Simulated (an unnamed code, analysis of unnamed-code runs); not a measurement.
# NV- centre in diamond: zero-phonon line, HSE06 on PBE structures

How near does this set-up come to the measured zero-phonon line? Subject: NV- centre in diamond. Set-up: HSE06 on PBE structures, 64-site cell, PBE lattice, 420 eV, k: the zone centre alone, difference of Kohn-Sham levels. The model is a cell of 64 host atoms with 1 site emptied and N put on another atom's site. No excited state is computed here: the difference of two Kohn–Sham levels of the ground state stands in for the transition energy. Exact exchange opens the gap, stiffens bonds and lessens the self-interaction error, at many times the cost.

**The experiment.** Zero-phonon line: 1.945 eV, by low-temperature optical absorption and emission (“NV- - N+ pair centre in 1b diamond”, 2018, arxiv:1807.08889).

Calculated with the unnamed code; plane-wave PAW DFT, PBE; relaxation of all atoms of a defect supercell.

## (1) The starting structure

The cell holds 63 atoms: 62 C and 1 N. Its edges and angles: a = 7.143 Å, b = 7.143 Å, c = 7.143 Å, α = 90.0°, β = 90.0°, γ = 90.0°. It derives from C (space group Fd-3m). Nearest the centre at fractional (0.375, 0.375, 0.375): N4 at 1.55 Å, C26 at 1.55 Å, C41 at 1.55 Å, C48 at 1.55 Å, C13 at 2.53 Å, C14 at 2.53 Å, C6 at 2.53 Å, C7 at 2.53 Å. The cell carries charge −1.

The host's primitive cell comes from a first run (plane-wave PAW DFT, PBE; relaxation of the host's cell and atoms): vectors of 2.525, 2.525 and 2.525 Å. That is 5.69 Å³ an atom, 0.4 % over the diffraction cell's volume. The supercell is built on it.

## (2) Relaxation, charge −1

Every later number rests on the structure around the defect, so the atoms are relaxed at the host's lattice first.

File relax/input.yaml:

```yaml
relax:
  f_tol: 0.02
  max_steps: 80
  random_displacement: { amplitude: 0.02, seed: 140 }
crystal:
  lattice:
    - [7.14316351, 0.0, 0.0]
    - [0.0, 7.14316351, 0.0]
    - [0.0, 0.0, 7.14316351]
  atoms:
    - { symbol: C, position: [0.0, 0.0, 0.25] }
    - { symbol: C, position: [0.0, 0.25, 0.0] }
    - { symbol: C, position: [0.25, 0.0, 0.0] }
    - { symbol: "N", position: [0.25, 0.25, 0.25] }
    - { symbol: C, position: [0.125, 0.125, 0.375] }
    - { symbol: C, position: [0.125, 0.375, 0.125] }
    - { symbol: C, position: [0.375, 0.125, 0.125] }
    - { symbol: C, position: [0.0, 0.0, 0.75] }
    - { symbol: C, position: [0.0, 0.25, 0.5] }
    - { symbol: C, position: [0.25, 0.0, 0.5] }
    - { symbol: C, position: [0.25, 0.25, 0.75] }
    - { symbol: C, position: [0.125, 0.125, 0.875] }
    - { symbol: C, position: [0.125, 0.375, 0.625] }
    - { symbol: C, position: [0.375, 0.125, 0.625] }
    - { symbol: C, position: [0.375, 0.375, 0.875] }
    - { symbol: C, position: [0.0, 0.5, 0.25] }
    - { symbol: C, position: [0.0, 0.75, 0.0] }
    - { symbol: C, position: [0.25, 0.5, 0.0] }
    - { symbol: C, position: [0.25, 0.75, 0.25] }
    - { symbol: C, position: [0.125, 0.625, 0.375] }
    - { symbol: C, position: [0.125, 0.875, 0.125] }
    - { symbol: C, position: [0.375, 0.625, 0.125] }
    - { symbol: C, position: [0.375, 0.875, 0.375] }
    - { symbol: C, position: [0.0, 0.5, 0.75] }
    - { symbol: C, position: [0.0, 0.75, 0.5] }
    - { symbol: C, position: [0.25, 0.5, 0.5] }
    - { symbol: C, position: [0.25, 0.75, 0.75] }
    - { symbol: C, position: [0.125, 0.625, 0.875] }
    - { symbol: C, position: [0.125, 0.875, 0.625] }
    - { symbol: C, position: [0.375, 0.625, 0.625] }
    - { symbol: C, position: [0.375, 0.875, 0.875] }
    - { symbol: C, position: [0.5, 0.0, 0.25] }
    - { symbol: C, position: [0.5, 0.25, 0.0] }
    - { symbol: C, position: [0.75, 0.0, 0.0] }
    - { symbol: C, position: [0.75, 0.25, 0.25] }
    - { symbol: C, position: [0.625, 0.125, 0.375] }
    - { symbol: C, position: [0.625, 0.375, 0.125] }
    - { symbol: C, position: [0.875, 0.125, 0.125] }
    - { symbol: C, position: [0.875, 0.375, 0.375] }
    - { symbol: C, position: [0.5, 0.0, 0.75] }
    - { symbol: C, position: [0.5, 0.25, 0.5] }
    - { symbol: C, position: [0.75, 0.0, 0.5] }
    - { symbol: C, position: [0.75, 0.25, 0.75] }
    - { symbol: C, position: [0.625, 0.125, 0.875] }
    - { symbol: C, position: [0.625, 0.375, 0.625] }
    - { symbol: C, position: [0.875, 0.125, 0.625] }
    - { symbol: C, position: [0.875, 0.375, 0.875] }
    - { symbol: C, position: [0.5, 0.5, 0.25] }
    - { symbol: C, position: [0.5, 0.75, 0.0] }
    - { symbol: C, position: [0.75, 0.5, 0.0] }
    - { symbol: C, position: [0.75, 0.75, 0.25] }
    - { symbol: C, position: [0.625, 0.625, 0.375] }
    - { symbol: C, position: [0.625, 0.875, 0.125] }
    - { symbol: C, position: [0.875, 0.625, 0.125] }
    - { symbol: C, position: [0.875, 0.875, 0.375] }
    - { symbol: C, position: [0.5, 0.5, 0.75] }
    - { symbol: C, position: [0.5, 0.75, 0.5] }
    - { symbol: C, position: [0.75, 0.5, 0.5] }
    - { symbol: C, position: [0.75, 0.75, 0.75] }
    - { symbol: C, position: [0.625, 0.625, 0.875] }
    - { symbol: C, position: [0.625, 0.875, 0.625] }
    - { symbol: C, position: [0.875, 0.625, 0.625] }
    - { symbol: C, position: [0.875, 0.875, 0.875] }
total_charge: -1
basis:
  ecutwfc: 420
  xc_grid: 2
hamiltonian:
  xc: pbe
kpoints:
  mp_grid: { grid: [1, 1, 1] }
magnetization:
  spin_polarized: true
  initial_magnetization: 2
  spin_locking: { lock_magnetization: hard }
scf:
  occupations: { method: fermi_dirac, width: 0.01 }
  max_iter: 120
output:
  forces: true
checkpoint:
  write: "../relax.run"
  compress: false
  write_wavefunctions: true
  write_every: 100000
```

On the command line:

```sh
dft run input.yaml --threads 2 --pin off --max-ram 3768MiB --backend cpu --events-out ev --progress --plain --runs-dir out
```

Numbers of over 12 decimals in the logs are rounded to 6 here.

What it wrote:

```text
[... repeated set-up lines and file paths are left out, and long positions are rounded to six places ...]
Engine: dft, aarch64-unknown-linux-gnu
Pseudopotentials: kind: paw
Pseudopotential: C, paw, valence charge 4, recommended cutoff 420 eV (normal), C.paw
Pseudopotential: N, paw, valence charge 5, recommended cutoff 420 eV (normal), N.paw
Functional definition: PBE
  parameter kappa = 0.804
  parameter beta = 0.066725
  exchange = pbe_x(kappa = kappa, mu = beta*pi^2/3)
  correlation = pbe_c(beta = beta)
Crystal: 63 atoms, lattice volume = 364.478 Å³
Basis set: ecut = 420 eV, 7123 PW (Γ), exchange–correlation on 96×96×96 points (8 copies of the dense FFT grid, shifted against one another)
Bands: 191, of which v1, the nominal top of the filled ones, is band 127 counted from 1 (126 counted from 0)
Symmetry: 1 space group operations
k-points: 1
Non-local potential: C, projectors of the file, l = 0: 2, l = 1: 2, l = 2: 1
Non-local potential: N, projectors of the file, l = 0: 2, l = 1: 2, l = 2: 1
PAW form: soft (Blöchl's): semilocal exchange-correlation on the pseudo side does not see the compensation charge
PAW one-centre angular grid: C, 110 points (default); XC on 64 Gauss nodes
PAW one-centre angular grid: N, 110 points (default); XC on 64 Gauss nodes
Initial density: superposition of atomic densities (chi_scale 0.1, normalization cell, long waves kept (reshape's long-wave potential 0.21 eV rms))
Starting moments: Σ|m| = 2 μB on 63 of 63 sites
Initial wavefunctions: pseudopotential atomic-orbital guess
Functional: x = pbe(κ = 0.804, μ = 0.219515), c = pbe(β = 0.066725)
SCF iter   1: F=—  HF=-15922.887205 eV  |F-HF|=—  |Δ(HF+E_count)|=         —  Δρ=7.23e-2 (↑7.23e-2 ↓7.06e-2)  dr2=5.25e1  dr2_m=6.58e-1  M=2.000 μB ∫|m|=2.003 μB  β_m=0.30  ethr=3.10e-3  ⟨swp⟩=6.0  Hψ=1414  notcnv=0  defer=96
preconditioner: auto → Resta (q_TF=auto, 2.569 Å⁻¹)  ε∞=4.3  [insulator: Δε(μ)=0.587 eV  Ē_g=17.107 eV  σ=0.010 eV  W_gap=1.00  n_scr=92 (ndim 8)  ℏωp=31.0 eV  f_vac=0.000  D(μ)=0.00/eV (n_scr^D=0)  ε∞_Penn≈4.3]
spin=Collinear: Resta preconditioning applied to the charge; magnetization (m = ρ↑ − ρ↓) channel mixes plain (no charge-response kernel on spin).
SCF iter   2: F=—  HF=-15915.346652 eV  |F-HF|=—  |Δ(HF+E_count)|=    7.54e0  Δρ=5.26e-2 (↑5.26e-2 ↓5.16e-2)  dr2=2.81e1  dr2_m=3.65e-1  M=2.000 μB ∫|m|=2.015 μB  β_m=0.65  ethr=3.10e-3  ⟨swp⟩=3.0  Hψ=713  notcnv=0  defer=109
SCF iter   3: F=—  HF=-15906.763507 eV  |F-HF|=—  |Δ(HF+E_count)|=    8.58e0  Δρ=4.27e-3 (↑4.27e-3 ↓4.20e-3)  dr2=1.31e-1  dr2_m=7.64e-4  M=2.000 μB ∫|m|=2.149 μB  β_m=0.75  ethr=3.10e-3  ⟨swp⟩=3.5  Hψ=567  notcnv=0  defer=109
SCF iter   4: F=—  HF=-15906.901579 eV  |F-HF|=—  |Δ(HF+E_count)|=   1.38e-1  Δρ=1.69e-3 (↑1.67e-3 ↓1.69e-3)  dr2=2.27e-2  dr2_m=1.21e-4  M=2.000 μB ∫|m|=2.173 μB  β_m=0.80  ethr=5.16e-5  ⟨swp⟩=2.0  Hψ=706  notcnv=0  defer=114
SCF iter   5: F=—  HF=-15906.918574 eV  |F-HF|=—  |Δ(HF+E_count)|=   1.70e-2  Δρ=5.06e-4 (↑5.02e-4 ↓5.06e-4)  dr2=2.68e-3  dr2_m=1.44e-5  M=2.000 μB ∫|m|=2.183 μB  β_m=0.74  ethr=8.95e-6  ⟨swp⟩=3.0  Hψ=554  notcnv=0  defer=114
SCF iter   6: F=—  HF=-15906.919154 eV  |F-HF|=—  |Δ(HF+E_count)|=   5.80e-4  Δρ=9.85e-5 (↑9.85e-5 ↓8.82e-5)  dr2=7.32e-5  dr2_m=2.56e-6  M=2.000 μB ∫|m|=2.186 μB  β_m=0.78  ethr=1.06e-6  ⟨swp⟩=2.5  Hψ=541  notcnv=0  defer=114
SCF iter   7: F=—  HF=-15906.919253 eV  |F-HF|=—  |Δ(HF+E_count)|=   9.91e-5  Δρ=3.34e-5 (↑2.75e-5 ↓3.34e-5)  dr2=5.65e-6  dr2_m=3.90e-7  M=2.000 μB ∫|m|=2.188 μB  β_m=0.83  ethr=3.94e-9  ⟨swp⟩=4.0  Hψ=959  notcnv=0
SCF iter   8: F=-15906.919262 eV  HF=-15906.919262 eV  |F-HF|=5.73e-8  |Δ(HF+E_count)|=   8.78e-6  Δρ=7.55e-6 (↑7.55e-6 ↓5.32e-6)  dr2=3.75e-7  dr2_m=3.47e-8  M=2.000 μB ∫|m|=2.188 μB  ethr=2.22e-9  ⟨swp⟩=3.0  Hψ=898  notcnv=0
SCF 1 converged in 8 iterations: F = -15906.919262 eV  dr2 = 3.75e-7
  greatest PAW one-centre occupation: 0.791 electrons in one spin orbital (limit 2), on the N atom at site 3 (counted from 0), in its partial waves of l = 0
relax step   1: F+E_penalty+E_count = -15906.91926201 eV  Δ(F+E_penalty+E_count) = +0.000e0 eV  max|allowed force component| = 2.458e0 eV/Å  Δτ_max = 0.0000 Å  (8 SCF iters, dr2 threshold 1.00e-5 eV, accepted)
[... the SCF cycles and remarks between the steps are left out from here to the last step ...]
relax step   2: F+E_penalty+E_count = -15908.19332469 eV  Δ(F+E_penalty+E_count) = -1.274e0 eV  max|allowed force component| = 1.163e0 eV/Å  Δτ_max = 0.1339 Å  (6 SCF iters, dr2 threshold 1.00e-4 eV, accepted)
relax step   3: F+E_penalty+E_count = -15908.46035082 eV  Δ(F+E_penalty+E_count) = -2.670e-1 eV  max|allowed force component| = 1.311e0 eV/Å  Δτ_max = 0.0741 Å  (5 SCF iters, dr2 threshold 8.45e-5 eV, accepted)
relax step   4: F+E_penalty+E_count = -15908.55035895 eV  Δ(F+E_penalty+E_count) = -9.001e-2 eV  max|allowed force component| = 7.445e-2 eV/Å  Δτ_max = 0.0338 Å  (4 SCF iters, dr2 threshold 1.00e-4 eV, accepted)
SCF iter   1: F=—  HF=-15908.551770 eV  |F-HF|=—  |Δ(HF+E_count)|=         —  Δρ=3.49e-4 (↑3.49e-4 ↓3.47e-4)  dr2=7.52e-4  dr2_m=7.57e-6  M=2.000 μB ∫|m|=2.256 μB  β_m=0.30  ethr=2.68e-6  ⟨swp⟩=5.0  Hψ=918  notcnv=0  defer=109
SCF iter   2: F=—  HF=-15908.551676 eV  |F-HF|=—  |Δ(HF+E_count)|=   9.32e-5  Δρ=2.43e-4 (↑2.43e-4 ↓2.41e-4)  dr2=3.29e-4  dr2_m=4.10e-6  M=2.000 μB ∫|m|=2.256 μB  β_m=0.58  ethr=2.96e-7  ⟨swp⟩=1.5  Hψ=441  notcnv=0  defer=109
SCF iter   3: F=—  HF=-15908.551643 eV  |F-HF|=—  |Δ(HF+E_count)|=   3.34e-5  Δρ=4.18e-5 (↑4.18e-5 ↓4.16e-5)  dr2=1.22e-5  dr2_m=1.67e-7  M=2.000 μB ∫|m|=2.257 μB  β_m=0.60  ethr=1.30e-7  ⟨swp⟩=2.0  Hψ=523  notcnv=0  defer=109
SCF iter   4: F=—  HF=-15908.551611 eV  |F-HF|=—  |Δ(HF+E_count)|=   3.20e-5  Δρ=9.28e-6 (↑9.00e-6 ↓9.28e-6)  dr2=8.35e-7  dr2_m=9.13e-9  M=2.000 μB ∫|m|=2.257 μB  β_m=0.80  ethr=4.81e-9  ⟨swp⟩=2.0  Hψ=527  notcnv=0  defer=109
SCF iter   5: F=-15908.551611 eV  HF=-15908.551611 eV  |F-HF|=6.17e-9  |Δ(HF+E_count)|=   2.87e-7  Δρ=1.78e-6 (↑1.78e-6 ↓1.77e-6)  dr2=4.32e-8  dr2_m=2.10e-10  M=2.000 μB ∫|m|=2.257 μB  ethr=3.94e-11  ⟨swp⟩=4.5  Hψ=1069  notcnv=0
SCF 5 converged in 5 iterations: F = -15908.551611 eV  dr2 = 4.32e-8
relax step   5: F+E_penalty+E_count = -15908.55161137 eV  Δ(F+E_penalty+E_count) = -1.252e-3 eV  max|allowed force component| = 1.589e-2 eV/Å  Δτ_max = 0.0060 Å  (5 SCF iters, accepted)
NSCF: frozen V_eff on 1 k-points
the band table was solved once a step of the walk had ended and its energy, with any forces and stress, was formed, with the checks that follow a solve (1954 applications of the Hamiltonian). They found nothing against the state; [...]
SCF converged after 5 iterations
Magnetization: 2.0000 μB (128.0000 up, 126.0000 down)
Absolute magnetization: 2.2575 μB (∫|ρ↑−ρ↓|, with the PAW one-centre terms)
Spin contamination: 0.0091 ħ² per cell (⟨S²⟩ above its minimum at these occupations)
Per-site moments (μB) at R_I (Å): [(0.00334055, 0.632945), (0.00334042, 0.632964), (0.00334125, 0.632951), [... 60 left out ...]
Free energy (F): -15908.551611 eV
Harris-Foulkes:  -15908.551611 eV  (|F-HF|=6.17e-9)
Internal energy: -15908.551611 eV  (E = F + TS)
E sigma→0 (E₀):  -15908.551611 eV
Fermi energy:    15.333618 (↑ 16.003102, ↓ 15.012176) eV
--- Per-component energies (eV) ---
  E_band       = 1032.789485
  E_kinetic    = 5888.466632
  E_local      = -4225.406851  (includes V_loc(G=0)·N_el)
  E_nonlocal   = 1700.539500
  E_hartree    = 970.314659
  E_xc         = -3087.282336
  E_vxc        = -3834.709023  (∫ρ·V_xc dr)
  E_paw        = -6282.704591  (= ΣΔE_a)
  E_vpaw       = -436.731447  (= ΣTr[D̂ρ^β])
  E_aug_tail   = 0.000673  (compensation charges beyond the density's cutoff)
  E_ewald      = -10872.479297
  E_smearing   = -0.000000  (= −TS)
  E_closure    = -0.000000  (closes the sum)
  E_deformation_potential = -21.107691  (in the stress; not in F)
  Σ components = -15908.551611   (vs F -15908.551611, Δ=0.00e0)
--- Forces (eV/Å), atoms counted from 1 ---
  atom   1  C      0.00165088     0.00434353     0.00237455
  atom   2  C      0.00290608     0.00395567     0.00178419
  [... 1 atom left out ...]
  atom   4  N     -0.01589280    -0.00957926    -0.01266402
  atom   5  C      0.00628748     0.00603956     0.00716088
  atom   6  C      0.00891348     0.00220256     0.00895667
  atom   7  C      0.00399662     0.00668225     0.00735590
  [... 5 atoms left out ...]
  atom  13  C      0.00101680    -0.00674750    -0.00243851
  [... 2 atoms left out ...]
  atom  16  C      0.00178426    -0.00140821     0.00238759
  [... 5 atoms left out ...]
  atom  22  C     -0.00347479    -0.00138862     0.00125767
  [... 3 atoms left out ...]
  atom  26  C     -0.00021125    -0.00288104    -0.00462075
  [... 14 atoms left out ...]
  atom  41  C     -0.00218749    -0.00080909    -0.00137252
  [... 6 atoms left out ...]
  atom  48  C     -0.00408824    -0.00250530     0.00056967
  [... 15 atoms left out ...]
  max |Σ_I F_I| component: 2.03e-5 eV/Å
--- Band table (eV) ---
  k-point 0 ↑: bands = ["-8.6148", "-7.0537", "-6.3181", "-6.3180", [... 183 left out ...] "23.5735", "23.5964", "23.6365", "23.6366"]
  k-point 0 ↓: bands = ["-8.5914", "-7.0394", "-6.2983", "-6.2982", [... 183 left out ...] "23.6017", "23.6426", "23.6857", "23.6859"]
--- Relaxed structure (5 steps of the walk, 5 accepted, 0 SCFs on fresh bases) ---
  F+E_penalty+E_count = -15908.55161137 eV   max|allowed force component| = 1.589e-2 eV/Å
  atoms:
    - { symbol: C, position: [-0.001944, -0.001977, 0.249869] }
    - { symbol: C, position: [-0.001948, 0.249254, -0.001356] }
    [... 1 atom left out ...]
    - { symbol: N, position: [0.237084, 0.237035, 0.237652] }
    - { symbol: C, position: [0.124784, 0.124758, 0.369050] }
    - { symbol: C, position: [0.124776, 0.368450, 0.125362] }
    - { symbol: C, position: [0.368473, 0.124745, 0.125361] }
    [... 5 atoms left out ...]
    - { symbol: C, position: [0.127148, 0.376259, 0.623205] }
    [... 2 atoms left out ...]
    - { symbol: C, position: [0.001797, 0.497183, 0.251613] }
    [... 5 atoms left out ...]
    - { symbol: C, position: [0.376258, 0.622577, 0.127742] }
    [... 3 atoms left out ...]
    - { symbol: C, position: [0.241796, 0.510363, 0.510981] }
    [... 14 atoms left out ...]
    - { symbol: C, position: [0.510372, 0.241777, 0.510957] }
    [... 6 atoms left out ...]
    - { symbol: C, position: [0.510379, 0.510349, 0.242383] }
    [... 15 atoms left out ...]
```

Elapsed: 24 s, on 2 threads of Arm Neoverse V2, shared host; peak memory 0.69 GiB.

Relaxation path:

```
step  energy less that of the first step (eV)  largest force component (eV/Å)
   1                                   0.0000                          2.4580
   2                                  -1.2741                          1.1630
   3                                  -1.5411                          1.3111
   4                                  -1.6311                          0.0745
   5                                  -1.6323                          0.0159
```

The atoms that moved most (Å, from the sites as typed, ahead of the random displacement, the mean shift of all atoms taken out):

```
atom      dx      dy      dz  length
  N4  -0.089  -0.090  -0.090   0.155
 C26  -0.056   0.077   0.077   0.122
 C48   0.077   0.077  -0.056   0.122
 C41   0.077  -0.056   0.077   0.122
  C5   0.001   0.001  -0.044   0.044
  C6   0.001  -0.044   0.001   0.044
  C7  -0.044   0.001   0.001   0.044
 C13   0.018   0.012  -0.014   0.026
```

The atoms nearest to the centre after the run:

```
atom  distance (Å)
 C48         1.664
 C26         1.668
 C41         1.668
  N4         1.704
 C22         2.499
 C37         2.500
 C20         2.503
 C36         2.503
 C13         2.506
 C14         2.506
 C52         2.518
 C30         2.521
 C45         2.521
  C6         2.525
  C7         2.525
  C5         2.528
```

Numbers from this step:

```
free energy                           : -15908.5516 eV
total moment                          : 2 μB
integral of the absolute spin density : 2.257 μB
spin contamination                    : 0.009117
```

The relaxation ends 26 meV an atom lower than the displaced start, with a largest force component of 0.016 eV/Å.

[end of part 1 of 2]

[Logs are printed without paths, hosts, clocks, repeated set-up lines and the standing remarks that a program may print on its own settings, such as how far it seeks lower states.]

[Hosts, paths, dates, database ids (printed as entryN), source tags and the programs' standing remarks are cut or masked in the printed files.]

[For some hosts the program warned that the k-mesh of the response run may be too coarse for force constants and the static dielectric constant; such warnings are not shown here.]
